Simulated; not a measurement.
The system is Cd2SeS.

```
Cd Se S
1.0
     4.29765    0.00000    0.00000
    -2.14883    3.72188    0.00000
     0.00000    0.00000    7.00787
Cd Se S
2 1 1
Direct
  0.33333 0.66667 0.00964
  0.00000 0.00000 0.49023
  0.33333 0.66667 0.62575
  0.00000 0.00000 0.12238
```

The cell comes from a database or a generator and needn't be the stable form of this composition.

```yaml
Program: an electronic-structure code
Task: relaxation of cell and atoms
Functional: PBEsol
Potentials_or_basis: built-in PAW earlier set
Cutoff: "580 eV (not typed: the program's choice for these potentials)"
k_mesh: 7 × 7 × 4
Occupations: fermi-dirac, width 0.05 eV
Spin: no spin polarisation
```

At the start: volume 28.02 Å³/atom.

Task: How do energy, volume and symmetry change on relaxing?

Result: It ends after 5 steps and the volume is 26.38 Å³/atom (-5.9 %); space group P3m1 (No. 156, to 0.05 Å).

Step by step:
```csv
step,energy change (eV),largest force (eV/Å),volume (Å³)
1,0.0000,0.0308,112.09
2,-0.0569,0.1180,103.77
3,-0.0638,0.0090,105.73
4,-0.0639,0.0070,105.53
5,-0.0638,0.0070,105.53
```

Final structure:
```yaml
crystal:
  lattice:
    - [4.21053, 0.00000, 0.00000]
    - [-2.10527, 3.64643, 0.00000]
    - [0.00000, 0.00000, 6.87355]
  atoms:
    - { symbol: Cd, position: [0.33333, 0.66667, 0.01076] }
    - { symbol: Cd, position: [0.00000, 0.00000, 0.48876] }
    - { symbol: Se, position: [0.33333, 0.66667, 0.62693] }
    - { symbol: S, position: [0.00000, 0.00000, 0.12155] }
```

Caveat: the plane-wave basis is chosen anew once the cell has moved, so the energies of steps on either side of that aren't comparable; the PAW data sets come from PBE, with cores solved anew for the run's functional, which leaves a small shift of forces and pressure.

Time and hardware: the PBEsol cell relaxation behind this (4 atoms in its input) took 40 s on 2 threads of Arm Neoverse V2, with a peak memory of 0.51 GiB. The command was `dft run input.yaml --threads 2 --pin off --max-ram 5632MiB --backend cpu --events-out ev --progress --plain --runs-dir out`. The host was shared, and the program was a development build.
